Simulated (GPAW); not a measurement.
A run of GPAW 26.7.0 is set up as follows.

The input run.py:

```python
from ase import Atoms
from ase.dft.bandgap import bandgap
from ase.io import write
from ase.units import GPa
from gpaw import GPAW, PW, setup_paths

setup_paths.insert(0, '.')

atoms = Atoms(['Au', 'Au', 'Mn', 'Mn'],
              cell=[[6.41551614, 0.0, 0.0],
                    [0.0, 3.20775807, 0.0],
                    [0.0, 0.0, 3.20775807]],
              scaled_positions=[[0.0, 0.0, 0.0],
                                [0.5, 0.0, 0.0],
                                [0.25, 0.5, 0.5],
                                [0.75, 0.5, 0.5]],
              pbc=True)
atoms.set_initial_magnetic_moments([0.0, 0.0, 4.0, 4.0])

calc = GPAW(mode=PW(600),
            xc='PBEsol',
            kpts={'size': (4, 8, 8), 'gamma': True},
            occupations={'name': 'fermi-dirac', 'width': 0.05},
            nbands=47,
            convergence={'density': 1e-05, 'energy': 1e-05},
            maxiter=150,
            txt='gpaw.txt')
atoms.calc = calc
energy = atoms.get_potential_energy()
forces = atoms.get_forces()
stress = atoms.get_stress()
calc.write('gs.gpw')
write('result.traj', atoms)
print(f'Energy: {energy:.6f} eV')
print('Forces (eV/A):')
print(forces.round(4))
print('Stress (GPa):', (stress / GPa).round(3))
print('Moments:', calc.get_magnetic_moments().round(3))
print('Fermi level:', round(calc.get_fermi_level(), 4), 'eV')
print(f'Gap: {bandgap(calc)[0]:.4f} eV, direct: {bandgap(calc, direct=True)[0]:.4f} eV')
```

Potentials or basis: PAW data sets generated in the run's folder for this functional, pw.

Run with:

```console
$ gpaw-setup -f PBEsol Au Mn
$ OMP_NUM_THREADS=1 python run.py
```

(1) What does it give for the band gap on the k mesh?

(2) What does it give for the site moments?

(3) Estimate the pressure.

(4) Predict the net moment.

## Answers

(1) none (metal or under the smearing width).

(2) Au +0.06; Mn +3.75 μB.

(3) -5.2 GPa.

(4) 8.05 μB per cell.

Caveat: with these Cu and Au data sets, volumes or pressures lay over 1.5 % or 2 GPa off other programs in two to four cells of ten.

Cost: the PBEsol single point behind this (4 atoms in its input) took 1.9 min (wall time) on one thread of Intel Xeon 6975P-C (Granite Rapids). The host was shared with other jobs, which can slow a run.
